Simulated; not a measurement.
**LaSe: frozen-core PAW against all-electron methods**

```
La Se
1.0
     0.00000    3.02400    2.99376
     3.02400    0.00000    2.99376
     3.02400    3.02400    0.00000
La Se
1 1
Direct
  0.00000 0.00000 0.00000
  0.50000 0.50000 0.50000
```

Atom numbers follow the list: La1, Se2.

The cell is COD entry 1537354, as deposited and not checked against the literature; nothing was relaxed. The listed cell was then made from it by scaling, straining or moving an atom.

No spin–orbit coupling, which matters for the heavy atoms here.

Methods: DFT, PBEsol, PAW with the program's default frozen-core files, scalar-relativistic; DFT, PBEsol, all-electron LAPW, scalar-relativistic.

For PAW: a Γ-centred 7×7×7 k mesh, Fermi–Dirac smearing of 0.02 eV, cutoff 420 eV, no spin polarisation; the PAW files were made with PBE, and the program remakes their frozen cores for this functional. LAPW targets a basis error of 0.25 meV/atom. The runs share mesh, smearing and spin set-up. Plane-wave (PAW) pressures include the program's estimate of the Pulay term.

Stress and pressure are positive in compression.

PAW results:

| quantity | PAW |
| --- | --- |
| pressure (GPa) | -0.25 |
| stress xx (GPa) | -0.80 |
| stress zz (GPa) | 0.85 |

Problem. What does full-potential LAPW give for the same quantities?

Solution. 
| quantity | LAPW |
| --- | --- |
| pressure (GPa) | -0.23 |
| stress xx (GPa) | -0.78 |
| stress zz (GPa) | 0.87 |

Run times: of two timed runs behind this (inputs of 2 atoms), the shorter took 2.7 s of wall time and the longer 10 s, on one thread of Intel Xeon 6975P-C (Granite Rapids). Launch command: `dft run input.yaml --threads 1 --pin off --max-ram 3072MiB --backend cpu --events-out ev --progress --plain --runs-dir out`. The hosts were shared with other jobs. The program was a development build.
